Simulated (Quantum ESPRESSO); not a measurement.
**BeCo under changes of volume**

One of the cells (8.849 Å³/atom); the others are scaled copies at fixed shape and fractional positions:

```
CELL_PARAMETERS angstrom
2.60600 0.00000 0.00000
0.00000 2.60600 0.00000
0.00000 0.00000 2.60600
ATOMIC_POSITIONS crystal
Co 0.50000 0.50000 0.50000
Be 0.00000 0.00000 0.00000
```

```yaml
Program: Quantum ESPRESSO 7.5
Functional: PBE
Potentials_or_basis: SSSP 1.3 efficiency PBE
Cutoff: 748 eV
Density_cutoff: 5987 eV
k_mesh: 10 × 10 × 10
Occupations: fermi-dirac, width 0.05 eV
Spin: collinear spin, ferromagnetic start
Starting_moments: "[2.0, 0.0] μB"
```

```tsv
volume (Å³/atom)	energy over the lowest point (meV/atom)	pressure (GPa)	moment (μB per cell)
8.318	12.48	10.3	0.36
8.495	3.73	5.5	0.40
8.672	0.00	1.2	0.43
8.849	0.83	-2.7	0.46
9.026	?	?	?
9.203	14.35	-9.4	0.50
9.380	26.27	-12.2	0.52
```

Task: What does the run at 9.026 Å³/atom give?

Result: Energy over the lowest point 5.75 meV/atom; pressure -6.2 GPa; moment 0.48 μB per cell.

Worked out: A Birch-Murnaghan fit of order 3 (a polynomial in V^(-2/3)) to the other rows has its minimum at 8.73 Å³/atom with B0 = V·E''(V) = 196 GPa and B' = 4.1. It gives 5.75 meV/atom at 9.026 Å³/atom, against the run's 5.75, and -dE/dV = -6.2 GPa, against -6.2. A parabola through the other rows of the moment, of slope 0.124 μB per Å³/atom there, gives 0.48 μB, against the run's 0.48.

Energies are extrapolated to zero smearing.

Timing: 7 timed runs behind this (PBE single point; inputs of 2 atoms) took 35 to 52 s of wall time each (median 40 s), on one thread of Arm Neoverse V1. Launch command: `OMP_NUM_THREADS=1 pw.x -in pw.in > pw.out`. The hosts were shared with other jobs.
